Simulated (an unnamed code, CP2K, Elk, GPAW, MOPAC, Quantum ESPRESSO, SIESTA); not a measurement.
## The bulk modulus of CdTe

```xyz
2
Lattice="0.0000 3.2050 3.2050 3.2050 0.0000 3.2050 3.2050 3.2050 0.0000" Properties=species:S:1:pos:R:3 pbc="T T T"
Te    4.8075    4.8075    4.8075
Cd    0.0000    0.0000    0.0000
```

| rung | level | program and potentials | cutoff (eV) | k mesh | smearing | core time | chip | bulk modulus (GPa) | notes |
| --- | --- | --- | --- | --- | --- | --- | --- | --- | --- |
| tight binding or semi-empirical | PM7 | MOPAC, the method's own minimal valence basis | - | 1 × 1 × 1 | none | - | Arm Neoverse N1 | 146.5 | coarse mesh; Γ point of a 3 × 3 × 3 supercell |
| GGA + dispersion | RPBE+D3(BJ)+ATM | unnamed code, SPMS NC | 680 | 7 × 7 × 7 | gaussian 0.15 | 20 s | AMD EPYC 9R14 Zen 4 | 54.4 | potentials made for PBE |
| GGA + dispersion | revPBE+D4 | GPAW, the program's PAW data sets (release 1.2.1) made for this functional | 600 | 6 × 6 × 6 | fermi-dirac 0.05 | - | AMD EPYC 9R45 Zen 5 | 39.9 | - |
| GGA + dispersion | PBE+D3(zero damping) | GPAW, GPAW PAW data sets (gpaw-data 1.2.1) | 600 | 6 × 6 × 6 | fermi-dirac 0.05 | - | AMD EPYC 7R13 Zen 3 | 40.1 | - |
| GGA | SOGGA | GPAW, PAW data sets generated for this functional | 600 | 6 × 6 × 6 | fermi-dirac 0.05 | - | AMD EPYC 7R13 Zen 3 | 42.4 | - |
| GGA + dispersion | PBE+D3(BJ) | GPAW, GPAW PAW data sets (gpaw-data 1.2.1) | 600 | 6 × 6 × 6 | fermi-dirac 0.05 | - | Arm Neoverse V2 | 40.6 | - |
| GGA + dispersion | BP86+D4 | GPAW, PAW data sets generated for this functional | 600 | 6 × 6 × 6 | fermi-dirac 0.05 | - | Arm Neoverse V2 | 45.1 | - |
| LDA | LDA | GPAW, PAW data sets generated for this functional | 600 | 6 × 6 × 6 | fermi-dirac 0.05 | - | Arm Neoverse V1 | 46.8 | - |
| GGA | PBEsol | GPAW, PAW data sets generated for this functional | 600 | 7 × 7 × 7 | fermi-dirac 0.05 | - | Arm Neoverse V2 | 42.0 | - |
| GGA + dispersion | RPBE+D4 | GPAW, the program's PAW data sets (release 1.2.1) made for this functional | 600 | 6 × 6 × 6 | fermi-dirac 0.05 | - | Arm Neoverse V1 | 38.7 | - |
| LDA | LDA | Quantum ESPRESSO, GBRV 1.5 LDA | 612 | 7 × 7 × 7 | fermi-dirac 0.05 | - | Arm Neoverse V2 | 46.5 | - |
| LDA | LDA | CP2K, GTH_POTENTIALS Te GTH-PADE-q6, Cd GTH-PADE-q12; TZVP-MOLOPT-PBE-GTH basis | - | 7 × 7 × 7 | fermi-dirac 0.05 | - | Arm Neoverse N1 | 46.3 | atomic basis |
| LDA | LDA | SIESTA, files PseudoDojo sr-lda-0.4.1-standard, DZP (energy shift 0.003 Ry; two zetas on semicore shells) | - | 7 × 7 × 7 | fermi-dirac 0.05 | - | Arm Neoverse V1 | 50.2 | atomic basis |
| GGA | PBEsol | unnamed code, all-electron LAPW, scalar-relativistic | - | 7 × 7 × 7 | fermi-dirac 0.05 | 3.8 min | Intel Xeon Skylake/Cascade Lake | 41.4 | - |
| LDA | LDA | Elk, all-electron APW+lo, large basis | - | 7 × 7 × 7 | fermi-dirac 0.05 | - | Intel Xeon Skylake/Cascade Lake | 46.2 | - |

Times are single runs on shared hosts and different chips, so they are rough; meshes, cutoffs and the tasks' sizes weigh on the time. Task: equation of state. All rows: no spin polarisation. Smearing widths are in eV. The cell comes from a database and isn't always the measured one. Meshes differ between rows, which moves values too. Meshes are those of the run's cell of 2 atoms unless a note names another. Runs on faulty files, with rough fits or with known faults for this quantity aren't shown. No row holds spin-orbit coupling.

By rung: LDA 46.2 to 46.8; GGA + dispersion 38.7 to 54.4; GGA 41.4 to 42.4; tight binding or semi-empirical on coarse meshes 146.5; LDA in atomic bases 46.3 to 50.2 (GPa).

Quantum ESPRESSO was version 7.5.
